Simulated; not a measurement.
## TiSi (Amm2), clamped-ion strain scan

Level of theory: DFT PBEsol, scalar-relativistic, plane waves, PAW. Settings: plane waves to 420 eV, k-mesh 12×18×18 (Γ-centred), Gaussian smearing 0.15 eV. No spin polarisation. Energies are free energies at this smearing, counted from the undisturbed cell; pressure is positive in compression.

Zero of the scan (as given, not relaxed at this level; it stands at -4.4 GPa, and it needn't be the usual structure):

```
Ti Si
1.0
     3.79895    0.00000    0.00000
     0.00000    1.80670    2.13948
     0.00000   -1.80670    2.13948
Ti Si
1 1
Direct
  0.00000 0.04484 0.04484
  0.50000 0.55666 0.55666
```

The cell is strained by ε times the Voigt pattern (1, 1, 0, 0, 0, 0) (xx, yy, zz, yz, xz, xy; engineering shear) with fractional coordinates fixed. The cell is metallic on the mesh throughout.

| ε | ΔE (meV/atom) | stress summed along the pattern (GPa, tension positive) | pressure (GPa) |
| --- | --- | --- | --- |
| -0.0400 | 28.1 | ? | ? |
| -0.0300 | 9.4 | -16.28 | 5.5 |
| -0.0200 | ? | -7.32 | ? |
| -0.0100 | ? | 0.72 | ? |
| 0.0000 | 0.0 | 7.91 | -4.4 |
| 0.0100 | 10.3 | 14.32 | -7.1 |
| 0.0200 | 26.3 | 19.99 | -9.5 |
| 0.0300 | 47.5 | 25.00 | -11.6 |
| 0.0350 | 59.9 | 27.28 | -12.6 |
| 0.0400 | 73.4 | 29.41 | -13.6 |

Give the withheld values.

stress summed along the pattern (GPa, tension positive) at ε = -0.0400: -26.25; pressure (GPa) at ε = -0.0400: 9.5; ΔE (meV/atom) at ε = -0.0200: -1.1; pressure (GPa) at ε = -0.0200: 1.8; ΔE (meV/atom) at ε = -0.0100: -4.0; pressure (GPa) at ε = -0.0100: -1.5.

Time and hardware: 10 of the runs behind this (PBEsol single point; inputs of 2 atoms) needed 9.2 to 26 s of wall time each (median 11 s), on one thread of AMD EPYC 7R43 (Zen 3) or Intel Xeon 6975P-C (Granite Rapids). Launch command: `dft run input.yaml --threads 1 --pin off --max-ram 2560MiB --backend cpu --events-out ev --progress --plain --runs-dir out`. The hosts were shared with other jobs. The program was a development build.
